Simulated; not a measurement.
# SnS2 (Berndtite-2T) (P-3m1): further runs

One crystal, SnS2 (Berndtite-2T), is run at these levels: PBE, exchange-only PBE; tasks: phonons, band structure.

Program: an electronic-structure code. These are calculated values, not measurements. Logs are shortened: lines on timing, memory, paths and dates and some standing lists are left out, and cuts for length are marked.

## Step 1: The crystal as given

Symmetry: P-3m1, No. 164, trigonal system. Conventional cell: a = 3.639 Å, b = 3.639 Å, c = 5.868 Å, α = 90.00°, β = 90.00°, γ = 120.00°. Sn (site symmetry -3m) has 6 S at 2.56 Å as nearest neighbours. S (site symmetry 3m) has 3 Sn at 2.56 Å as nearest neighbours.

## Step 2: Phonons, PBE

input.yaml reads:

```yaml
crystal:
  lattice:
    - [3.639, 0.0, 0.0]
    - [-1.8195, 3.1514664444, 0.0]
    - [0.0, 0.0, 5.868]
  atoms:
    - { symbol: Sn, position: [0.0, 0.0, 0.0] }
    - { symbol: S, position: [0.6666666667, 0.3333333333, 0.75] }
    - { symbol: S, position: [0.3333333333, 0.6666666667, 0.25] }
hamiltonian:
  xc: pbe
  pseudopotentials: { kind: paw }
kpoints:
  mp_grid: { grid: [7, 7, 4] }
scf:
  occupations: { method: fixed }
phonons:
  method: dfpt
  dielectric: true
  rigid_motions: translations
```

Potentials or basis: built-in PAW.

Launch:

```sh
$ dft run input.yaml --threads 2 --pin off --max-ram 5120MiB --backend cpu --events-out ev --progress --plain --runs-dir out
```

What it wrote:

```text
Warning: RAYON_NUM_THREADS=2 ignored (pool sized by the plan → 2); use --threads N
Engine: dft, x86_64-unknown-linux-gnu
Pseudopotentials: kind: paw
Pseudopotential: Sn, paw, valence charge 14, recommended cutoff 420 eV (normal), Sn.paw
Pseudopotential: S, paw, valence charge 6, recommended cutoff 420 eV (normal), S.paw
Functional definition: PBE
  parameter kappa = 0.804
  parameter beta = 0.06672455060314922
  exchange = pbe_x(kappa = kappa, mu = beta*pi^2/3)
  correlation = pbe_c(beta = beta)
Crystal: 3 atoms, lattice volume = 67.295 Å³
Basis set: ecut = 420 eV, 1315 PW (Γ), exchange–correlation on 50×50×80 points (8 copies of the dense FFT grid, shifted against one another)
Bands: 17, of which v1, the nominal top of the filled ones, is band 13 counted from 1 (12 counted from 0)
Symmetry: 12 space group operations
k-points: 60 of 196 (irreducible under 2 space group operations, time reversal used)
Non-local potential: Sn, projectors of the file, l = 0: 2, l = 1: 2, l = 2: 2, l = 3: 2
Non-local potential: S, projectors of the file, l = 0: 2, l = 1: 2, l = 2: 2
PAW form: soft (Blöchl's): semilocal exchange-correlation on the pseudo side does not see the compensation charge
PAW one-centre angular grid: Sn, 590 points (default); XC on 64 Gauss nodes
PAW one-centre angular grid: S, 110 points (default); XC on 64 Gauss nodes
Initial density: superposition of atomic densities (neutral atoms: chi_scale 0, normalization atom), corrected by the library's trained network
Initial wavefunctions: pseudopotential atomic-orbital guess
Functional: x = pbe(κ = 0.804, μ = 0.2195149727645171), c = pbe(β = 0.06672455060314922)
SCF iter   1: F=—  HF=-7829.398285 eV  |F-HF|=—  |Δ(HF+E_count)|=         —  Δρ=1.12e-3  dr2=7.10e-4  ethr=1.77e-3  ⟨swp⟩=5.0  Hψ=4795  notcnv=0  defer=113
preconditioner: auto → Resta (q_TF=auto, 2.328 Å⁻¹)  ε∞=3.0  [insulator: Δε(μ)=1.456 eV  Ē_g=16.139 eV  n_scr=22 (ndim 8)  ℏωp=23.1 eV  f_vac=0.022  ε∞_Penn≈3.0]
SCF iter   2: F=—  HF=-7829.397547 eV  |F-HF|=—  |Δ(HF+E_count)|=   7.39e-4  Δρ=6.10e-4  dr2=2.72e-4  ethr=2.73e-6  ⟨swp⟩=2.0  Hψ=2400  notcnv=0  defer=120
SCF iter   3: F=—  HF=-7829.397724 eV  |F-HF|=—  |Δ(HF+E_count)|=   1.77e-4  Δρ=3.94e-4  dr2=7.90e-5  ethr=1.05e-6  ⟨swp⟩=2.0  Hψ=1920  notcnv=0  defer=120
SCF iter   4: F=—  HF=-7829.397683 eV  |F-HF|=—  |Δ(HF+E_count)|=   4.12e-5  Δρ=1.58e-4  dr2=1.31e-5  ethr=3.04e-7  ⟨swp⟩=2.6  Hψ=1573  notcnv=0  defer=116
SCF iter   5: F=—  HF=-7829.397679 eV  |F-HF|=—  |Δ(HF+E_count)|=   3.29e-6  Δρ=5.69e-5  dr2=3.64e-6  ethr=5.05e-8  ⟨swp⟩=2.0  Hψ=1800  notcnv=0  defer=2
SCF iter   6: F=—  HF=-7829.397680 eV  |F-HF|=—  |Δ(HF+E_count)|=   4.18e-7  Δρ=2.65e-5  dr2=5.67e-7  ethr=1.40e-8  ⟨swp⟩=2.5  Hψ=1423  notcnv=0
SCF iter   7: F=—  HF=-7829.397679 eV  |F-HF|=—  |Δ(HF+E_count)|=   1.06e-6  Δρ=6.57e-6  dr2=3.34e-8  ethr=2.18e-9  ⟨swp⟩=2.0  Hψ=1800  notcnv=0
SCF iter   8: F=—  HF=-7829.397679 eV  |F-HF|=—  |Δ(HF+E_count)|=   1.18e-8  Δρ=5.80e-7  dr2=2.80e-10  ethr=1.28e-10  ⟨swp⟩=2.0  Hψ=1800  notcnv=0
SCF iter   9: F=-7829.397679 eV  HF=-7829.397679 eV  |F-HF|=0.00e0  |Δ(HF+E_count)|=  2.55e-11  Δρ=6.09e-8  dr2=2.98e-12  ethr=1.00e-12  ⟨swp⟩=8.0  Hψ=6245  notcnv=0
SCF 1 converged in 9 iterations: F = -7829.397679 eV  dr2 = 2.98e-12
NSCF: frozen V_eff on 6 k-points
DFPT response loops at Γ: preconditioner auto → Resta (q_TF=auto, 2.328 Å⁻¹)  ε∞=6.4 (no band partly filled); β = 1.00, the filter's whole step (`scf.mixing.beta` (0.50) is not read by the response loops at its default; to damp them type it under 1.00, their step now; it binds the ground state too); Broyden in place of MSR1
── the response to a field inside a basis, on 8×8×4 k-points: an SCF that follows is theirs, and a resumed run solves both again ──
Bands: 14, of which v1, the nominal top of the filled ones, is band 13 counted from 1 (12 counted from 0)
k-points: 72 of 256 (irreducible under 4 space group operations)
Initial density: handed on by an earlier stage of this run
Initial wavefunctions: pseudopotential atomic-orbital guess (no wavefunctions were taken with the density)
Eigensolver: Dense (72 Hₖ)
SCF iter   1: F=—  HF=-7829.396801 eV  |F-HF|=—  |Δ(HF+E_count)|=         —  Δρ=1.05e-4  dr2=4.35e-6  ethr=1.00e-1
preconditioner: auto → Resta (q_TF=auto, 2.328 Å⁻¹)  ε∞=3.9  [insulator: Δε(μ)=1.520 eV  Ē_g=13.526 eV  n_scr=22 (ndim 8)  ℏωp=23.1 eV  f_vac=0.022  ε∞_Penn≈3.9]
[... 30 lines left out ...]
  k-point 59: bands = ["-14.3642", "-14.2866", "-14.2619", "-14.2276", "-14.2041", "-5.7102", "-4.5775", "0.2703", "2.3545", "3.8030", "4.2000", "5.6031", "6.3564", "9.2203", "11.8226", "12.9527", "13.0715"]
--- Phonons (Γ-DFPT): 4 representative perturbations + reference, on 60 of 196 k-points (Σ response iterations 12) ---
  k mesh reduced under 2 symmetry operations, with k and −k counted as one. Each operation leaves every solved perturbation unchanged. A smaller set is not considered because the run solves the response to a homogeneous field
  ASR residual: 9.487e-5 → 0.000e0 eV/Å²; symmetrization residual: 9.073e-6 eV/Å²
  ASR residual per site (eV/Å²): 9.49e-5 6.87e-5 6.87e-5
  Γ frequencies (cm⁻¹): 0.00 0.00 0.00 212.11 212.11 213.03 213.03 315.93 343.98
  ε∞ (high-frequency dielectric tensor):
        8.421081     0.000000     0.000000
        0.000000     8.421081    -0.000000
        0.000000     0.000000     6.146002
  ε⁰ (static dielectric tensor: ions relaxed, cell fixed):
       17.712124     0.000000     0.000000
        0.000000    17.712124     0.000000
        0.000000     0.000000     6.657394
  ε⁰ − ε∞ (ionic part):
        9.291043     0.000000     0.000000
        0.000000     9.291043     0.000000
        0.000000     0.000000     0.511392
  softest optical mode at Γ: 212.11 cm⁻¹; the repairs (sum rule, projections) moved no ω² at Γ by more than (1.13 cm⁻¹)²
  Born effective charges Z* (e; rows j = field, columns β = displacement):
    site 0:
         4.89977    0.00000    0.00000
         0.00000    4.89977   -0.00000
         0.00000   -0.00000    1.85612
    site 1:
        -2.44989   -0.00000   -0.00000
        -0.00000   -2.44989   -0.00000
        -0.00000    0.00000   -0.92806
    site 2:
        -2.44989    0.00000   -0.00000
        -0.00000   -2.44989    0.00000
        -0.00000    0.00000   -0.92806
  Z* charge neutrality: 1.314e-2 e pre-enforcement
  solved inside a basis spanned on kpoints, on 8×8×4 k-points, its susceptibility summed on 14×14×8: ε∞ is read to err by 4.0e-2, Z* by 5.1e-2 e (field_mesh: kpoints solves on kpoints); Z* is corrected for what the basis lacks
  optical modes at Γ without the LO–TO term, one row a degenerate level:
      ω (cm⁻¹)  modes    IR ((D/Å)²/amu)
        212.11      2             0.0000
        213.03      2            26.6079
        315.93      1             0.0000
        343.98      1             1.9092
  optical modes at Γ + LO–TO along q̂ = [1.0000, 0.0000, 0.0000]:
      ω (cm⁻¹)  modes    IR ((D/Å)²/amu)
        212.11      2             0.0000
        213.03      1            13.3040
        308.96      1            13.3040
        315.93      1             0.0000
        343.98      1             1.9092
  optical modes at Γ + LO–TO along q̂ = [0.0000, 1.0000, 0.0000]:
      ω (cm⁻¹)  modes    IR ((D/Å)²/amu)
        212.11      2             0.0000
        213.03      1            13.3040
        308.96      1            13.3040
        315.93      1             0.0000
        343.98      1             1.9092
  optical modes at Γ + LO–TO along q̂ = [0.0000, 0.0000, 1.0000]:
      ω (cm⁻¹)  modes    IR ((D/Å)²/amu)
        212.11      2             0.0000
        213.03      2            26.6079
        315.93      1             0.0000
        358.00      1             1.9092
```

second_order_force_constants.tsv:

```text
# format = dft-second-order-force-constants/2
# a1_ang = 3.639000000016413e0 0e0 0e0
# a2_ang = -1.8195000000082064e0 3.151466444385786e0 0e0
[... 47 lines left out ...]
2	0	0	0	0	0	-3.474036467853657e0	2.759080912582293e-23	-9.275166195076237e-16	2.7323974822372396e-23	-3.474036467853656e0	-8.455624039430943e-24	-9.27516614912176e-16	-1.5808340595457865e-23	-9.057453126324628e0
2	1	0	0	0	1	-9.150694067416472e-1	4.4556089441472684e-24	-1.680349399935153e-16	4.722443247597811e-24	-9.150694067416469e-1	-4.227812019715477e-24	-1.680349445889632e-16	3.1249045363114396e-24	-1.3552169084944128e0
2	2	0	0	0	2	4.389105874595304e0	-3.20464180699702e-23	1.095551559501139e-15	-3.2046418069970205e-23	4.3891058745953035e0	1.268343605914642e-23	1.0955515595011393e-15	1.2683436059146425e-23	1.041267003481904e1
```

Wall time 53 s (2 threads of Intel Xeon at 2.60GHz (Ice Lake), shared host); peak memory 0.67 GiB.

What came out:

```yaml
Free_energy: -7829.3977 eV
Band_gap_on_the_k_mesh: 1.46 eV, indirect (least direct gap 1.93 eV)
Highest_phonon_frequency_at_Γ_LO-TO_splitting_left_out: 344 cm⁻¹
```

Levels at points of the mesh, in eV from the valence-band top:
```
            k point  band 9  band 10  band 11  band 12  band 13  band 14  band 15  band 16  band 17
 (0.00, 0.00, 0.00)   -0.66    -0.66    -0.38    -0.38     0.00     1.97     3.65     5.44     5.44
(0.00, 0.00, -0.50)   -1.95    -0.75    -0.75    -0.24    -0.24     3.13     3.73     5.17     5.17
```

Phonon frequencies in cm⁻¹ (negative: imaginary):
| q point | frequencies |
| --- | --- |
| (0.000, 0.000, 0.000) | 0 0 0 212 212 213 213 316 344 |

Caveat: odd divisions of the mesh miss points on the zone boundary, where band edges often lie, so the gap on the mesh can be too wide; spin-orbit coupling is left out, which moves the levels of the heavy elements; this functional lacks dispersion, which binds the layers, so the pressure and a relaxed spacing across them are unreliable. A k mesh can miss the band edges.

## Step 3: Band structure, exchange-only PBE

input.yaml reads:

```yaml
crystal:
  lattice:
    - [3.639, 0.0, 0.0]
    - [-1.8195, 3.1514664444, 0.0]
    - [0.0, 0.0, 5.868]
  atoms:
    - { symbol: Sn, position: [0.0, 0.0, 0.0] }
    - { symbol: S, position: [0.6666666667, 0.3333333333, 0.75] }
    - { symbol: S, position: [0.3333333333, 0.6666666667, 0.25] }
hamiltonian:
  xc: { exchange: pbe, correlation: none }
  pseudopotentials: { kind: paw }
kpoints:
  mp_grid: { grid: [8, 8, 5] }
  band_path:
    path:
      - [[0.0, 0.0, 0.0], [0.5, 0.0, 0.0], [0.3333333333, 0.3333333333, 0.0], [0.0, 0.0, 0.0], [0.0, 0.0, 0.5], [0.5, 0.0, 0.5], [0.3333333333, 0.3333333333, 0.5], [0.0, 0.0, 0.5]]
      - [[0.5, 0.0, 0.5], [0.5, 0.0, 0.0]]
      - [[0.3333333333, 0.3333333333, 0.0], [0.3333333333, 0.3333333333, 0.5]]
    npoints: 14
scf:
  occupations: { method: fermi_dirac, width: 0.05 }
  n_extra_bands: 7
output:
  forces: true
  stress: true
  eigenvalues: true
  fatbands: true
```

Potentials or basis: built-in PAW.

Launch:

```sh
$ dft run input.yaml --threads 2 --pin off --max-ram 5120MiB --backend cpu --events-out ev --progress --plain --runs-dir out
```

What it wrote:

```text
Warning: RAYON_NUM_THREADS=2 ignored (pool sized by the plan → 2); use --threads N
scf.n_extra_bands = 7 over 13 filled bands (N_el = 26.0): the run solves 20 bands
Engine: dft, x86_64-unknown-linux-gnu
Pseudopotentials: kind: paw
Pseudopotential: Sn, paw, valence charge 14, recommended cutoff 420 eV (normal), Sn.paw
Pseudopotential: S, paw, valence charge 6, recommended cutoff 420 eV (normal), S.paw
Functional definition: unnamed
  exchange = pbe_x
  correlation = 0
Crystal: 3 atoms, lattice volume = 67.295 Å³
Basis set: ecut = 420 eV, 1315 PW (Γ), exchange–correlation on 50×50×80 points (8 copies of the dense FFT grid, shifted against one another)
Bands: 20, of which v1, the nominal top of the filled ones, is band 13 counted from 1 (12 counted from 0)
Symmetry: 12 space group operations
Space group: P-3m1 (ITA 164), of the structure as read, at distance tolerance 4.1e-5 Å
k-points: 40 of 320
Non-local potential: Sn, projectors of the file, l = 0: 2, l = 1: 2, l = 2: 2, l = 3: 2
Non-local potential: S, projectors of the file, l = 0: 2, l = 1: 2, l = 2: 2
PAW form: soft (Blöchl's): semilocal exchange-correlation on the pseudo side does not see the compensation charge
PAW frozen core: Sn, regenerated for the run's functional, and the local potential with it (the file was generated under x = pbe(κ = 0.804, μ = 0.2195149727645171), c = pbe(β = 0.06672455060314922))
PAW frozen core: S, regenerated for the run's functional, and the local potential with it (the file was generated under x = pbe(κ = 0.804, μ = 0.2195149727645171), c = pbe(β = 0.06672455060314922))
PAW one-centre angular grid: Sn, 590 points (default); XC on 64 Gauss nodes
PAW one-centre angular grid: S, 110 points (default); XC on 64 Gauss nodes
Initial density: superposition of atomic densities (neutral atoms: chi_scale 0, normalization atom), corrected by the library's trained network
Initial wavefunctions: pseudopotential atomic-orbital guess
Functional: x = pbe(κ = 0.804, μ = 0.2195149727645171), c = none
SCF iter   1: F=—  HF=-7721.219655 eV  |F-HF|=—  |Δ(HF+E_count)|=         —  Δρ=6.07e-3  dr2=5.13e-2  ethr=1.77e-3  ⟨swp⟩=6.2  Hψ=4570  notcnv=0  defer=12
preconditioner: auto → Resta (q_TF=auto, 2.328 Å⁻¹)  ε∞=2.7  [insulator: Δε(μ)=1.561 eV  Ē_g=17.752 eV  σ=0.050 eV  W_gap=1.00  n_scr=22 (ndim 8)  ℏωp=23.1 eV  f_vac=0.022  D(μ)=0.00/eV (n_scr^D=0)  ε∞_Penn≈2.7]
SCF iter   2: F=—  HF=-7721.203682 eV  |F-HF|=—  |Δ(HF+E_count)|=   1.60e-2  Δρ=2.02e-3  dr2=1.95e-3  ethr=1.97e-4  ⟨swp⟩=3.6  Hψ=1650  notcnv=0  defer=84
SCF iter   3: F=—  HF=-7721.203667 eV  |F-HF|=—  |Δ(HF+E_count)|=   1.56e-5  Δρ=8.26e-4  dr2=3.97e-4  ethr=7.50e-6  ⟨swp⟩=2.0  Hψ=1235  notcnv=0  defer=84
SCF iter   4: F=—  HF=-7721.203778 eV  |F-HF|=—  |Δ(HF+E_count)|=   1.11e-4  Δρ=2.02e-4  dr2=2.54e-5  ethr=1.53e-6  ⟨swp⟩=2.5  Hψ=1059  notcnv=0  defer=84
SCF iter   5: F=—  HF=-7721.203901 eV  |F-HF|=—  |Δ(HF+E_count)|=   1.23e-4  Δρ=4.15e-5  dr2=8.55e-7  ethr=9.75e-8  ⟨swp⟩=3.0  Hψ=1447  notcnv=0  defer=84
SCF iter   6: F=-7721.203903 eV  HF=-7721.203903 eV  |F-HF|=3.94e-8  |Δ(HF+E_count)|=   1.41e-6  Δρ=6.59e-6  dr2=2.29e-8  ethr=3.85e-10  ⟨swp⟩=10.1  Hψ=4529  notcnv=0
SCF 1 converged in 6 iterations: F = -7721.203903 eV  dr2 = 2.29e-8
NSCF: frozen V_eff on 129 k-points
SCF converged after 6 iterations
Free energy (F): -7721.203903 eV
Harris-Foulkes:  -7721.203903 eV  (|F-HF|=3.94e-8)
Internal energy: -7721.203903 eV  (E = F + TS)
E sigma→0 (E₀):  -7721.203903 eV
Entropy (-TS):   -0.000000 eV (-0.000 meV/atom)
Fermi energy:    8.838544 eV
--- Per-component energies (eV) ---
  E_band       = -77.234049
  E_kinetic    = 404.210314
  E_local      = -1579.168138  (includes V_loc(G=0)·N_el)
  E_nonlocal   = 25.774121
  E_hartree    = 837.923545
  E_xc         = -535.036360
  E_vxc        = -242.655041  (∫ρ·V_xc dr)
  E_paw        = -5275.422422  (= ΣΔE_a)
  E_vpaw       = -361.241150  (= ΣTr[D̂ρ^β])
  E_aug_tail   = 0.000002  (compensation charges beyond the density's cutoff)
  E_ewald      = -1599.657904
  E_core_change = 0.172939  (= ΣΔE_core)
  E_smearing   = -0.000000  (= −TS)
  E_closure    = 0.000000  (closes the sum)
  Σ components = -7721.203903   (vs F -7721.203903, Δ=0.00e0)
--- Forces (eV/Å), atoms counted from 1 ---
  atom   1  Sn     0.00000000     0.00000000     0.00000000
  atom   2  S      0.00000000    -0.00000000    -0.98415609
  atom   3  S      0.00000000     0.00000000     0.98415609
  max |Σ_I F_I| component: 1.11e-16 eV/Å
--- Stress (GPa, compression-positive) ---
       16.193945       0.000000       0.000000
        0.000000      16.193945      -0.000000
        0.000000       0.000000      13.448180
  P = ⅓ Tr σ = 15.2787 GPa (152.787 kbar)
--- Band table (eV; the first three rows and the last of 40) ---
  k-point 0: bands = ["-12.7764", "-12.7764", "-12.7228", "-12.6987", "-12.6987", "-5.7413", "-3.6799", "2.4674", "7.4358", "7.4358", "7.7278", "7.7278", "8.0889", "10.0480", "11.9183", "13.5767", "13.5767", "17.1639", "17.7261", "17.7261"]
  k-point 1: bands = ["-12.7764", "-12.7764", "-12.7227", "-12.6987", "-12.6987", "-5.6871", "-3.8059", "2.7813", "7.3643", "7.3973", "7.3973", "7.7839", "7.7839", "10.5634", "11.9479", "13.4814", "13.4814", "17.1727", "17.4874", "17.4874"]
  k-point 2: bands = ["-12.7764", "-12.7764", "-12.7226", "-12.6987", "-12.6987", "-5.5856", "-4.0161", "3.4248", "6.3335", "7.3521", "7.3521", "7.8582", "7.8582", "11.1190", "11.9921", "13.3362", "13.3362", "17.0314", "17.1964", "17.1964"]
  k-point 39: bands = ["-12.8170", "-12.7751", "-12.7169", "-12.6925", "-12.6680", "-3.4053", "-3.1565", "1.0138", "3.8854", "4.2498", "4.9489", "7.4922", "7.7373", "10.8840", "13.6141", "13.8283", "15.1315", "16.2527", "17.2651", "18.3536"]
```

It took 3.7 s on 2 threads of Intel Xeon at 2.60GHz (Ice Lake), shared host; peak memory 0.38 GiB.

What came out:

```
Free energy             : -7721.2039 eV
Pressure                : 15.3 GPa
Largest force           : 0.984 eV/Å
Band gap on the k mesh  : 1.48 eV, indirect (least direct gap 1.96 eV)
Band gap along the path : 1.44 eV, indirect (least direct gap 1.96 eV)
```

Forces in eV/Å, atoms in the order of the input:
```
Sn   0.000  0.000  0.000
S    0.000  0.000 -0.984
S    0.000  0.000  0.984
```

Stress tensor (GPa, compression positive):
```
16.19  0.00  0.00
 0.00 16.19  0.00
 0.00  0.00 13.45
```

Levels at the corners of the path, in eV from the valence-band top:
```tsv
point	band 10	band 11	band 12	band 13	band 14	band 15	band 16	band 17
Γ	-0.67	-0.37	-0.37	-0.01	1.95	3.82	5.48	5.48
M	-2.73	-2.55	-1.04	-0.30	1.74	4.59	6.12	6.15
K	-3.50	-3.20	-1.42	-1.42	2.01	7.06	7.06	7.78
Γ	-0.67	-0.37	-0.37	-0.01	1.95	3.82	5.48	5.48
A	-0.76	-0.76	-0.23	-0.23	3.10	3.90	5.21	5.21
L	-2.38	-1.78	-0.75	-0.66	1.51	4.80	5.60	6.60
H	-4.03	-3.57	-0.36	-0.36	3.03	5.45	5.45	7.11
A	-0.76	-0.76	-0.23	-0.23	3.10	3.90	5.21	5.21
L	-2.38	-1.78	-0.75	-0.66	1.51	4.80	5.60	6.60
M	-2.73	-2.55	-1.04	-0.30	1.74	4.59	6.12	6.15
K	-3.50	-3.20	-1.42	-1.42	2.01	7.06	7.06	7.78
H	-4.03	-3.57	-0.36	-0.36	3.03	5.45	5.45	7.11
```

Caveat: so large a pressure means that the cell lies far from this level's equilibrium, or that cutoff or potentials fall short; spin-orbit coupling is left out, which moves the levels of the heavy elements; the PAW data sets come from PBE, with cores solved anew for the run's functional, which leaves a small shift of forces and pressure.
